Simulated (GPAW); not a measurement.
## CsSnI3 in GPAW: the effect of target pressure

CsSnI3:

```
Cs I Sn
1.0
     6.20570    0.00000    0.00000
     0.00000    6.20570    0.00000
     0.00000    0.00000    6.20570
Cs I Sn
1 3 1
Direct
  0.00000 0.00000 0.00000
  0.50000 0.50000 0.00000
  0.50000 0.00000 0.50000
  0.00000 0.50000 0.50000
  0.50000 0.50000 0.50000
```

Alike in all runs:

- Program: GPAW 26.7.0
- Task: relaxation of cell and atoms
- Functional: PBEsol
- Potentials or basis: PAW data sets generated in the run's folder for this functional
- Cutoff: 600 eV
- Basis: pw
- k mesh: 4 × 4 × 4
- Occupations: fermi-dirac, width 0.05 eV
- Spin: no spin polarisation

Each run relaxes the cell or the atoms first.

| target pressure | target pressure | relaxed volume (Å³/atom) |
| --- | --- | --- |
| 0 GPa | - | ? |
| 2 GPa | 2 GPa | 42.60 |
| 5 GPa | 5 GPa | 38.91 |
| 10 GPa | 10 GPa | 35.02 |
| 20 GPa | 20 GPa | 30.61 |
| 30 GPa | 30 GPa | 28.04 |

Question: What does the run with target pressure 0 GPa give?

Answer: Relaxed volume 46.58 Å³/atom.

Worked out: In Murnaghan's law V^(-B') rises as a straight line in P. The other rows fit best with B' = 3.7, V0 = 46.22 Å³/atom and B0 = 21 GPa, which gives 46.22 Å³/atom at 0 GPa, against the run's 46.58.

Caveats: the real-space grid changes only in steps as the cell moves; the volume moved by over 15 % at a fixed basis, so the end points are rough (some runs).

Time and hardware: 6 timed runs behind this (PBEsol cell relaxation; inputs of 5 atoms) needed 2.2 to 5 min of wall time each (median 4.1 min), on one thread of Arm Neoverse V2. The hosts were shared with other jobs, which can slow a run.
